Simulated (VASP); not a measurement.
**HfOs under changes of volume**

One of the cells (17.330 Å³/atom); the others are scaled copies at fixed shape and fractional positions:

```xyz
2
Lattice="3.2605 0.0000 0.0000 0.0000 3.2605 0.0000 0.0000 0.0000 3.2605" Properties=species:S:1:pos:R:3 pbc="T T T"
Os    1.6302    1.6302    1.6302
Hf    0.0000    0.0000    0.0000
```

- Program: VASP 6.6.1
- Functional: PBE
- Potentials or basis: VASP PAW PBE potentials, release 64 (Os, Hf_pv)
- Cutoff: 520 eV
- k mesh: 8 × 8 × 8
- Occupations: fermi-dirac, width 0.05 eV
- Spin: no spin polarisation

| volume (Å³/atom) | energy over the lowest point (meV/atom) | pressure (GPa) |
| --- | --- | --- |
| 15.971 | 75.77 | 20.2 |
| 16.311 | ? | ? |
| 16.651 | 15.05 | 8.5 |
| 17.330 | 0.00 | -1.2 |
| 17.670 | 6.94 | -5.3 |
| 18.010 | 22.17 | -9.0 |

**Question.** What does the run at 16.311 Å³/atom give?

**Answer.** Energy over the lowest point 39.22 meV/atom; pressure 14.1 GPa.

Worked out: A Birch-Murnaghan fit of order 3 (a polynomial in V^(-2/3)) to the other rows has its minimum at 17.24 Å³/atom with B0 = V·E''(V) = 227 GPa and B' = 4.2. It gives 39.09 meV/atom at 16.311 Å³/atom, against the run's 39.22, and -dE/dV = 14.2 GPa, against 14.1.

Energies are extrapolated to zero smearing.

Timing: 6 timed runs behind this (PBE equation of state; inputs of 2 atoms) needed 8.9 to 17 s of wall time each (median 12 s), on one MPI rank of Intel Xeon Platinum 8488C (Sapphire Rapids). Launch command: `mpirun -np 1 vasp_std > vasp.out`. The hosts were shared with other jobs.
